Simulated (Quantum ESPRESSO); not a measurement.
## Mo2C under changes of volume

One of the cells (12.507 Å³/atom); the others are scaled copies at fixed shape and fractional positions:

```
CELL_PARAMETERS angstrom
3.05605 0.00000 0.00000
-1.52802 2.64662 0.00000
0.00000 0.00000 4.63896
ATOMIC_POSITIONS crystal
Mo 0.66667 0.33333 0.75023
Mo 0.33333 0.66667 0.24977
C 0.00000 0.00000 0.50000
```

The cell comes from a database or a generator and needn't be the stable form of this composition.

```yaml
Program: Quantum ESPRESSO 7.5
Functional: PBEsol
Potentials_or_basis: GBRV 1.5 PBEsol
Cutoff: 612 eV
Density_cutoff: 4898 eV
k_mesh: 10 × 10 × 6
Occupations: fermi-dirac, width 0.05 eV
Spin: no spin polarisation
```

```csv
volume (Å³/atom),energy over the lowest point (meV/atom),pressure (GPa)
11.757,21.83,14.1
12.007,?,?
12.257,0.00,-0.4
12.507,4.96,-6.6
12.757,19.09,-12.2
13.007,41.42,-17.1
13.257,71.14,-21.6
```

What does the run at 12.007 Å³/atom give?

Energy over the lowest point 5.23 meV/atom; pressure 6.4 GPa.

Worked out: A Birch-Murnaghan fit of order 3 (a polynomial in V^(-2/3)) to the other rows has its minimum at 12.26 Å³/atom with B0 = V·E''(V) = 320 GPa and B' = 4.3 at fixed shape and positions, which overstates the stiffness. It gives 5.23 meV/atom at 12.007 Å³/atom, against the run's 5.23, and -dE/dV = 6.9 GPa, against 6.4.

Energies are extrapolated to zero smearing.

Time and hardware: 7 timed runs behind this (PBEsol single point; inputs of 3 atoms) needed 9.6 to 11 s of wall time each (median 11 s), on 2 MPI ranks of Intel Xeon 6975P-C (Granite Rapids). Launch command: `OMP_NUM_THREADS=1 mpirun -n 2 pw.x -nk 2 -in pw.in > pw.out`. The hosts were shared, so the times are rough.
